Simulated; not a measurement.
LaP:

```
La P
1.0
     0.00000    3.01250    3.01250
     3.01250    0.00000    3.01250
     3.01250    3.01250    0.00000
La P
1 1
Direct
  0.00000 0.00000 0.00000
  0.50000 0.50000 0.50000
```

Below is the output of the program for this cell. Logs are shortened: lines on timing, memory, paths and dates and some standing lists are left out, and cuts for length are marked.

```text
Warning: output.stress: scf.convergence.dr2_threshold = 1e-7 eV (the SCF's general default) is looser than the 2e-10 eV advised for a printed stress (1e-10 eV for each atom of the cell: 2). What an SCF threshold leaves in a stress goes as its square root, and in the free energy as the threshold itself, and one threshold admits the most on a small cell: of the crystals measured, under no hybrid functional and no lock of the moments, on runs that ended without the residual-converged pass, on stresses that held no estimate of that error, the worst erred by over 100 MPa in a component at 1e-7 eV an atom and by under 5 at 1e-10. Set scf.convergence.dr2_threshold to 2e-10 eV or tighter. The threshold is an SCF's pass mark: one that does not reach it within its budget of iterations ends unconverged, or closes short of it on a stop that the run arms, and scf.convergence.dr2_threshold's page says what that costs each kind of run
Warning: output.stress: scf.exx.energy_threshold = 1e-6 eV is looser than the 2e-8 eV advised for a stress under a hybrid functional (1e-8 eV for each atom of the cell: 2). Every SCF of the exchange loop can meet its threshold on dr2 while the loop round them stops early: no threshold on dr2 bounds what that leaves in the stress. Set scf.exx.energy_threshold to 2e-8 eV or tighter. The threshold is the loop's pass mark: a loop that does not reach it within its budget of cycles ends unconverged, and scf.exx.energy_threshold's page has the law
Warning: RAYON_NUM_THREADS=2 ignored (pool sized by the plan → 2); use --threads N
scf.n_extra_bands = 6 over 8 filled bands (N_el = 16.0): the run solves 14 bands
Engine: dft, aarch64-unknown-linux-gnu
Pseudopotentials: kind: paw
Pseudopotential: La, paw, valence charge 11, recommended cutoff 420 eV (normal), La.paw
Pseudopotential: P, paw, valence charge 5, recommended cutoff 420 eV (normal), P.paw
Functional definition: HSE06
  parameter a = 0.25
  parameter omega = 0.11/bohr
  exchange = pbe_x - a*pbe_x_sr(omega) + a*exact_x_sr(omega)
  correlation = pbe_c
Crystal: 2 atoms, lattice volume = 54.678 Å³
Basis set: ecut = 420 eV, 1067 PW (Γ), exchange–correlation on 60×60×60 points (8 copies of the dense FFT grid, shifted against one another)
Bands: 14, of which v1, the nominal top of the filled ones, is band 8 counted from 1 (7 counted from 0)
Symmetry: 48 space group operations
Space group: Fm-3m (ITA 225), of the structure as read, at distance tolerance 3.8e-5 Å
k-points: 10 of 125
Non-local potential: La, projectors of the file, l = 0: 3, l = 1: 2, l = 2: 2, l = 3: 3
Non-local potential: P, projectors of the file, l = 0: 2, l = 1: 2, l = 2: 2
PAW form: soft (Blöchl's): semilocal exchange-correlation on the pseudo side does not see the compensation charge
PAW frozen core: La, regenerated for the run's functional, and the local potential with it (the file was generated under x = pbe(κ = 0.804, μ = 0.2195149727645171), c = pbe(β = 0.06672455060314922))
PAW frozen core: P, regenerated for the run's functional, and the local potential with it (the file was generated under x = pbe(κ = 0.804, μ = 0.2195149727645171), c = pbe(β = 0.06672455060314922))
PAW one-centre angular grid: La, 590 points (default); XC on 64 Gauss nodes
PAW one-centre angular grid: P, 110 points (default); XC on 64 Gauss nodes
Initial density: superposition of atomic densities (neutral atoms: chi_scale 0, normalization atom), corrected by the library's trained network
[... 49 lines left out ...]
Free energy (F): -7014.190796 eV
Frozen-core exchange: fock
Harris-Foulkes:  -7014.190796 eV  (|F-HF|=3.51e-10)
Internal energy: -7014.188588 eV  (E = F + TS)
E sigma→0 (E₀):  -7014.189692 eV
Entropy (-TS):   -0.002207 eV (-1.104 meV/atom)
Fermi energy:    9.015498 eV
--- Per-component energies (eV) ---
  E_band       = -58.735919
  E_kinetic    = 261.345994
  E_local      = -387.596622  (includes V_loc(G=0)·N_el)
  E_nonlocal   = 127.693320
  E_hartree    = 119.561056
  E_xc         = -163.461069
  E_vxc        = -168.496172  (∫ρ·V_xc dr)
  E_exx        = -29.906982  (= α·E_x^exact, valence–valence)
  E_paw        = -5998.419147  (= ΣΔE_a)
  E_vpaw       = -70.990533  (= ΣTr[D̂ρ^β])
  E_aug_tail   = 0.000003  (compensation charges beyond the density's cutoff)
  E_ewald      = -943.159428
  E_core_change = -0.245714  (= ΣΔE_core)
  E_smearing   = -0.002207  (= −TS)
  E_closure    = 0.000002  (closes the sum)
  Σ components = -7014.190796   (vs F -7014.190796, Δ=0.00e0)
--- Forces (eV/Å), atoms counted from 1 ---
  atom   1  La    -0.00000000    -0.00000000    -0.00000000
  atom   2  P      0.00000000    -0.00000000     0.00000000
  max |Σ_I F_I| component: 1.22e-30 eV/Å
--- Stress (GPa, compression-positive) ---
        1.103177       0.000000      -0.000000
        0.000000       1.103177      -0.000000
       -0.000000       0.000000       1.103177
  P = ⅓ Tr σ = 1.1032 GPa (11.032 kbar)
--- Band table (eV; the first three rows and the last of 10) ---
  k-point 0: bands = ["-25.5914", "-7.9670", "-7.9670", "-7.9670", "-1.6030", "8.9250", "8.9250", "8.9250", "11.0886", "11.0886", "11.0886", "11.9017", "11.9017", "13.4199"]
  k-point 1: bands = ["-25.5728", "-8.2623", "-7.9834", "-7.9834", "-1.0387", "7.3003", "7.8807", "7.8807", "11.3800", "11.7404", "11.7404", "13.2478", "13.2478", "13.9082"]
  k-point 2: bands = ["-25.5423", "-8.6787", "-8.0096", "-8.0096", "-0.0699", "5.5106", "6.9162", "6.9162", "12.3260", "13.1872", "13.1872", "14.0654", "14.0654", "14.2588"]
  k-point 9: bands = ["-25.5243", "-8.4750", "-8.2784", "-8.1543", "-0.6156", "6.5780", "7.3179", "7.5964", "11.3588", "12.8647", "13.6954", "13.8962", "14.0560", "14.1926"]
```

What input gives this log?

Band structure with HSE06, no spin polarisation. The files as run (others can give the same):

input.yaml
```yaml
crystal:
  lattice:
    - [0.0, 3.0125, 3.0125]
    - [3.0125, 0.0, 3.0125]
    - [3.0125, 3.0125, 0.0]
  atoms:
    - { symbol: La, position: [0.0, 0.0, 0.0] }
    - { symbol: P, position: [0.5, 0.5, 0.5] }
hamiltonian:
  xc: hse06
  pseudopotentials: { kind: paw }
kpoints:
  mp_grid: { grid: [5, 5, 5] }
  band_path:
    path:
      - [[0.0, 0.0, 0.0], [0.5, 0.0, 0.5], [0.5, 0.25, 0.75], [0.375, 0.375, 0.75], [0.0, 0.0, 0.0], [0.5, 0.5, 0.5], [0.625, 0.25, 0.625], [0.5, 0.25, 0.75], [0.5, 0.5, 0.5], [0.375, 0.375, 0.75]]
      - [[0.625, 0.25, 0.625], [0.5, 0.0, 0.5]]
    npoints: 4
scf:
  occupations: { method: fermi_dirac, width: 0.05 }
  n_extra_bands: 6
output:
  forces: true
  stress: true
  eigenvalues: true
  fatbands: false
```

Potentials or basis: built-in PAW.
The run is started by
```bash
$ dft run input.yaml --threads 2 --pin off --max-ram 5632MiB --backend cpu --events-out ev --progress --plain --runs-dir out
```

Caveat: the magnetic or orbital state may not be the lowest; the k mesh misses the band edges, so the gap on the mesh is wider than the one along the path; spin-orbit coupling is left out, which moves the levels of the heavy elements; the PAW data sets come from PBE, with cores solved anew for the run's functional, which leaves a small shift of forces and pressure; the thresholds are loose for stress.

Time and hardware: the HSE06 band structure behind this (2 atoms in its input) needed 3.5 min (wall time) on 2 threads of Arm Neoverse V1, with a peak memory of 1.1 GiB. The host was shared, so the time is rough. The program was a development build.
